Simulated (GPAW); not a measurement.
Write an ASE script for GPAW 26.7.0 that does the following.

- Task: equation of state
- Functional: BLYP
- Dispersion: D3
- Potentials or basis: PAW data sets generated in the run's folder for this functional
- Cutoff: 600 eV
- Basis: pw
- k mesh: 8 × 8 × 8
- Occupations: fermi-dirac, width 0.05 eV
- Spin: no spin polarisation
- Eigensolver: davidson
- Maxiter: 150
- Eos scales: [0.94, 0.96, 0.98, 1.0, 1.02, 1.04, 1.06]

The structure of AlP lies in AlP.cif:

```cif
data_AlP
_cell_length_a 5.45100000
_cell_length_b 5.45100000
_cell_length_c 5.45100000
_cell_angle_alpha 90.00000000
_cell_angle_beta 90.00000000
_cell_angle_gamma 90.00000000
_space_group_name_H-M_alt 'F-43m'
_space_group_name_Hall 'F -4 2 3'
_space_group_IT_number 216
loop_
_space_group_symop_operation_xyz
'x,y,z'
'y,-x,-z'
'-x,-y,z'
'-y,x,-z'
'x,-y,-z'
'y,x,z'
'-x,y,-z'
'-y,-x,z'
'z,x,y'
'-z,y,-x'
'z,-x,-y'
'-z,-y,x'
'-z,x,-y'
'z,y,x'
'-z,-x,y'
'z,-y,-x'
'y,z,x'
'-x,-z,y'
'-y,z,-x'
'x,-z,-y'
'-y,-z,x'
'x,z,y'
'y,-z,-x'
'-x,z,-y'
'x,y+1/2,z+1/2'
'y,-x+1/2,-z+1/2'
'-x,-y+1/2,z+1/2'
'-y,x+1/2,-z+1/2'
'x,-y+1/2,-z+1/2'
'y,x+1/2,z+1/2'
'-x,y+1/2,-z+1/2'
'-y,-x+1/2,z+1/2'
'z,x+1/2,y+1/2'
'-z,y+1/2,-x+1/2'
'z,-x+1/2,-y+1/2'
'-z,-y+1/2,x+1/2'
'-z,x+1/2,-y+1/2'
'z,y+1/2,x+1/2'
'-z,-x+1/2,y+1/2'
'z,-y+1/2,-x+1/2'
'y,z+1/2,x+1/2'
'-x,-z+1/2,y+1/2'
'-y,z+1/2,-x+1/2'
'x,-z+1/2,-y+1/2'
'-y,-z+1/2,x+1/2'
'x,z+1/2,y+1/2'
'y,-z+1/2,-x+1/2'
'-x,z+1/2,-y+1/2'
'x+1/2,y,z+1/2'
'y+1/2,-x,-z+1/2'
'-x+1/2,-y,z+1/2'
'-y+1/2,x,-z+1/2'
'x+1/2,-y,-z+1/2'
'y+1/2,x,z+1/2'
'-x+1/2,y,-z+1/2'
'-y+1/2,-x,z+1/2'
'z+1/2,x,y+1/2'
'-z+1/2,y,-x+1/2'
'z+1/2,-x,-y+1/2'
'-z+1/2,-y,x+1/2'
'-z+1/2,x,-y+1/2'
'z+1/2,y,x+1/2'
'-z+1/2,-x,y+1/2'
'z+1/2,-y,-x+1/2'
'y+1/2,z,x+1/2'
'-x+1/2,-z,y+1/2'
'-y+1/2,z,-x+1/2'
'x+1/2,-z,-y+1/2'
'-y+1/2,-z,x+1/2'
'x+1/2,z,y+1/2'
'y+1/2,-z,-x+1/2'
'-x+1/2,z,-y+1/2'
'x+1/2,y+1/2,z'
'y+1/2,-x+1/2,-z'
'-x+1/2,-y+1/2,z'
'-y+1/2,x+1/2,-z'
'x+1/2,-y+1/2,-z'
'y+1/2,x+1/2,z'
'-x+1/2,y+1/2,-z'
'-y+1/2,-x+1/2,z'
'z+1/2,x+1/2,y'
'-z+1/2,y+1/2,-x'
'z+1/2,-x+1/2,-y'
'-z+1/2,-y+1/2,x'
'-z+1/2,x+1/2,-y'
'z+1/2,y+1/2,x'
'-z+1/2,-x+1/2,y'
'z+1/2,-y+1/2,-x'
'y+1/2,z+1/2,x'
'-x+1/2,-z+1/2,y'
'-y+1/2,z+1/2,-x'
'x+1/2,-z+1/2,-y'
'-y+1/2,-z+1/2,x'
'x+1/2,z+1/2,y'
'y+1/2,-z+1/2,-x'
'-x+1/2,z+1/2,-y'
loop_
_atom_site_label
_atom_site_type_symbol
_atom_site_symmetry_multiplicity
_atom_site_Wyckoff_symbol
_atom_site_fract_x
_atom_site_fract_y
_atom_site_fract_z
_atom_site_occupancy
P1 P 4 c 0.2500000000 0.2500000000 0.2500000000 1
Al1 Al 4 a 0.0000000000 0.0000000000 0.0000000000 1
```

One way to write it, as run:

run.py

```python
import spglib
from ase import Atoms
from ase.calculators.mixing import SumCalculator
from ase.eos import EquationOfState
from ase.io import Trajectory, read
from ase.units import GPa
from dftd3.ase import DFTD3
from gpaw import GPAW, PW, setup_paths

setup_paths.insert(0, '.')

atoms = read('AlP.cif')
cell, positions, numbers = spglib.find_primitive(
    (atoms.cell[:], atoms.get_scaled_positions(), atoms.numbers), symprec=1e-4)
atoms = Atoms(numbers, cell=cell, scaled_positions=positions, pbc=True)

traj = Trajectory('eos.traj', 'w')
volumes, energies = [], []
for x in [0.94, 0.96, 0.98, 1.0, 1.02, 1.04, 1.06]:
    a = atoms.copy()
    a.set_cell(atoms.cell * x**(1 / 3), scale_atoms=True)
    calc = GPAW(mode=PW(600),
                xc='BLYP',
                kpts={'size': (8, 8, 8), 'gamma': True},
                occupations={'name': 'fermi-dirac', 'width': 0.05},
                nbands=11,
                convergence={'density': 1e-05, 'energy': 1e-05},
                eigensolver='davidson',
                maxiter=150,
                txt=f'eos-{x:.2f}.txt')
    a.calc = SumCalculator([calc, DFTD3(method='blyp', damping='d3zero')])
    energies.append(a.get_potential_energy())
    volumes.append(a.get_volume())
    p = -a.get_stress()[:3].mean() / GPa
    calc.write(f'eos-{x:.2f}.gpw')
    traj.write(a)
    print(f'{x:.2f} {volumes[-1]:10.4f} A^3 {energies[-1]:14.6f} eV {p:9.3f} GPa', flush=True)

v0, e0, B = EquationOfState(volumes, energies, eos='birchmurnaghan').fit()
print(f'V0 = {v0:.4f} A^3, E0 = {e0:.6f} eV, B0 = {B / GPa:.2f} GPa')
```

Potentials or basis: PAW data sets generated in the run's folder for this functional, pw.

Launch:

```console
$ gpaw-setup -f BLYP Al P
$ OMP_NUM_THREADS=1 python run.py
```

Results of the run:

```yaml
Equilibrium_volume: 20.81 Å³/atom
Bulk_modulus: 83 GPa
Pressure_derivative_of_the_bulk_modulus: 4.2
```

Wall time 69 s on 1 thread of Intel(R) Xeon(R) Processor @ 2.70GHz, with other jobs on the host, peak memory 0.24 GiB.
